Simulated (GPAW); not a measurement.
The system is SiTe2.

```
Te Si
1.0
     3.80047    0.00000    0.00000
    -1.90024    3.29130    0.00000
     0.00000    0.00000    7.07909
Te Si
2 1
Direct
  0.66667 0.33333 0.22659
  0.33333 0.66667 0.77341
  0.00000 0.00000 0.00000
```

The cell comes from a database or a generator and needn't be the stable form of this composition.

```yaml
Program: GPAW 26.7.0
Task: single point
Functional: PBEsol
Potentials_or_basis: PAW data sets generated in the run's folder for this functional
Cutoff: 600 eV
Basis: pw
k_mesh: 8 × 8 × 4
Occupations: fermi-dirac, width 0.05 eV
Spin: no spin polarisation
```

On this cell: pressure -1.7 GPa; largest force 0.063 eV/Å; band gap on the k mesh none (metal or under the smearing width).

The same run follows on a disturbed copy (atoms moved at random, drawn with an rms of 0.05 Å):

```
CELL_PARAMETERS angstrom
3.80047 0.00000 0.00000
-1.90024 3.29130 0.00000
0.00000 0.00000 7.07909
ATOMIC_POSITIONS crystal
Te 0.68567 0.34460 0.22954
Te 0.31737 0.66014 0.77235
Si 0.00317 0.00467 0.99955
```

Question: What does the disturbed cell give?

Answer: The energy (extrapolated to zero smearing) moves by +3.8 meV/atom; pressure -2.1 GPa; largest force 0.201 eV/Å; band gap on the k mesh none (metal or under the smearing width).

Forces on the atoms (eV/Å):
```
Te  -0.151 -0.076 -0.109
Te   0.163  0.112  0.021
Si  -0.012 -0.036  0.088
```

Stress tensor (GPa, compression positive):
```
-2.80 -0.38 -0.86
-0.38 -2.35 -0.52
-0.86 -0.52 -1.04
```

Caveats: this functional lacks dispersion, which binds the layers, so the pressure and a relaxed spacing across them are unreliable (some runs).

Timing: of two timed runs behind this (PBEsol single point; inputs of 3 atoms), the shorter took 26 s of wall time and the longer 99 s, on one thread of Arm Neoverse V2. The hosts were shared with other jobs.
